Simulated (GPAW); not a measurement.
Wanted: an ASE script for a GPAW 26.7.0 run.

| Property | Result |
| --- | --- |
| Task | band structure |
| Functional | LDA |
| Potentials or basis | the program's PAW data sets (release 1.2.1) made for this functional |
| Cutoff | 600 eV |
| Basis | pw |
| k mesh | 8 × 8 × 8 |
| Occupations | fermi-dirac, width 0.05 eV |
| Spin | no spin polarisation |
| Maxiter | 150 |
| Band path | GXWKGLUWLK,UX |
| Band points | 60 |

The structure of HgS lies in POSCAR:

```
HgS
1.0
    0.0000000000      2.7907650000      2.7907650000
    2.7907650000      0.0000000000      2.7907650000
    2.7907650000      2.7907650000      0.0000000000
Hg S
1 1
Direct
    0.0000000000      0.0000000000      0.0000000000
    0.5000000000      0.5000000000      0.5000000000
```

Measurements of this composition are mostly on another form, of space group No. 152.

These files were run (other wordings do the same):

run.py

```python
from ase.dft.bandgap import bandgap
from ase.io import read, write
from ase.units import GPa
from gpaw import GPAW, PW

atoms = read('POSCAR')

calc = GPAW(mode=PW(600),
            xc='LDA',
            kpts={'size': (8, 8, 8), 'gamma': True},
            occupations={'name': 'fermi-dirac', 'width': 0.05},
            nbands=18,
            convergence={'density': 1e-05, 'energy': 1e-05},
            maxiter=150,
            txt='gpaw.txt')
atoms.calc = calc
energy = atoms.get_potential_energy()
forces = atoms.get_forces()
stress = atoms.get_stress()
calc.write('gs.gpw')
write('result.traj', atoms)
print(f'Energy: {energy:.6f} eV')
print('Forces (eV/A):')
print(forces.round(4))
print('Stress (GPa):', (stress / GPa).round(3))
print('Fermi level:', round(calc.get_fermi_level(), 4), 'eV')
print(f'Gap: {bandgap(calc)[0]:.4f} eV, direct: {bandgap(calc, direct=True)[0]:.4f} eV')

path = atoms.cell.bandpath('GXWKGLUWLK,UX', npoints=60, eps=1e-4)
bs_calc = calc.fixed_density(kpts=path, symmetry='off', nbands=29,
                             convergence={'bands': 'CBM+6.0', 'eigenstates': 1e-6}, txt='bands.txt')
bs = bs_calc.band_structure()
bs.write('bs.json')
print(f'Gap on the path: {bandgap(bs_calc)[0]:.4f} eV')
```

Potentials or basis: the program's PAW data sets (release 1.2.1) made for this functional, pw.

Run with:

```bash
$ OMP_NUM_THREADS=1 python run.py
```

It gave:

| Item | Value |
| --- | --- |
| Pressure | -6.7 GPa |
| Band gap along the path | none (metal or under the smearing width) |

Caveat: spin-orbit coupling is left out, which moves the levels of the heavy elements.

Wall time 66 s on 1 thread of Arm Neoverse N1, on a shared host, peak memory 0.24 GiB.
